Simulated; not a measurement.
Which YAML input does this script hand to the engine? (Python API)

Notebook, run cell by cell (the value of a cell's last expression is shown):

```python
import dft as az
import numpy as np
```

```python
settings = {
    "crystal": {
        "lattice": [[0.0, 2.849, 2.849], [2.849, 0.0, 2.849], [2.849, 2.849, 0.0]],
        "atoms": [
            {"symbol": "Yb", "position": [0.0, 0.0, 0.0]},
            {"symbol": "As", "position": [0.5, 0.5, 0.5]},
        ],
    },
    "kpoints": {"mp_grid": {"grid": [7, 7, 7]}},
    "hamiltonian": {"xc": "lda"},
    "scf": {"occupations": {"method": "gaussian", "width": 0.15}},
    "output": {"stress": True, "eigenvalues": True},
}
```

```python
planned = az.Session.from_dict(settings).plan(threads=1, pin="off")
outcome = planned.execute()
summary = outcome.report

outcome.lattice.cell_ang
```

    DeckWarning: basis.ecutwfc = 420 eV, auto-derived from the records' recommended cutoffs: set by Yb (normal level)
    array([[0.   , 2.849, 2.849],
           [2.849, 0.   , 2.849],
           [2.849, 2.849, 0.   ]])

```python
print("%-22s %14.5f eV" % ("F = E - TS", summary["free_energy_ev"]))
print("%-22s %14.5f eV" % ("E", summary["internal_energy_ev"]))
print("%-22s %14.5f eV" % ("Harris-Foulkes", summary["harris_foulkes_ev"]))
print("%-22s %14.5f eV" % ("Fermi level", summary["fermi_energy_ev"]))

edges = summary.get("band_edges_ev")
if edges:
    print(f"band edges on the mesh: {edges[0]:.3f} and {edges[1]:.3f} eV, gap {edges[1] - edges[0]:.3f} eV")
else:
    print("no band edges reported (a metal, or a gap too narrow for this smearing); Fermi level", round(summary["fermi_energy_ev"], 3), "eV")
```

    F = E - TS               -18336.80555 eV
    E                        -18336.77528 eV
    Harris-Foulkes           -18336.80555 eV
    Fermi level                  12.03830 eV
    no band edges reported (a metal, or a gap too narrow for this smearing); Fermi level 12.038 eV

```python
# the stress is positive in compression
print("pressure by term (GPa)")
for term, tensor in summary["stress_terms_gpa"].items():
    if np.any(tensor):
        print(f"  {term:28s} {np.trace(np.array(tensor)) / 3:12.3f}")
print(f"  {'total':28s} {np.trace(np.array(summary['stress_gpa'])) / 3:12.3f}")
```

    pressure by term (GPa)
      kinetic                          1082.909
      hartree                          3909.622
      ewald                           -6503.270
      local_pseudopotential            1859.228
      nonlocal_pseudopotential         -206.449
      augmentation                      107.376
      nlcc                             -102.234
      xc                               -149.832
      augmentation_tail                   0.000
      scf_correction                     -0.006
      pulay_correction                    0.025
      total                              -2.631

`input.yaml`:
```yaml
crystal:
  lattice:
    - [0.0, 2.849, 2.849]
    - [2.849, 0.0, 2.849]
    - [2.849, 2.849, 0.0]
  atoms:
    - { symbol: Yb, position: [0.0, 0.0, 0.0] }
    - { symbol: As, position: [0.5, 0.5, 0.5] }
kpoints:
  mp_grid:
    grid: [7, 7, 7]
hamiltonian:
  xc: lda
scf:
  occupations:
    method: gaussian
    width: 0.15
output:
  stress: true
  eigenvalues: true
```

Reading the output:
- Total energies depend on the potentials; only differences at equal settings carry meaning. A total without «per atom» is that of the cell as typed.
- Semilocal functionals put the nearly full 4f shell of Yb too close to the Fermi level.
- For a metal this k-point mesh is coarse: on a finer one energies can move by several to tens of meV an atom and pressures by half a GPa or more, differences at one mesh by less.
- An absolute Fermi energy rests on an arbitrary zero of the periodic potential and has no direct meaning.
- The free energy holds a sizeable smearing term, which stands for no physical temperature.
- Pressure is positive in compression.
- The starting cell is as deposited in a crystallographic database; the results hold for this polymorph, which needn't be the stable one.
- Levels are Kohn-Sham eigenvalues on this mesh, without spin-orbit coupling.
- Warnings are shown shortened and without file and line.
- Timing: 1.7 s on 1 thread of Arm Neoverse V2 (shared host), peak memory 0.36 GiB.

(Lines on the test bed's own set-up are left out of the output.)
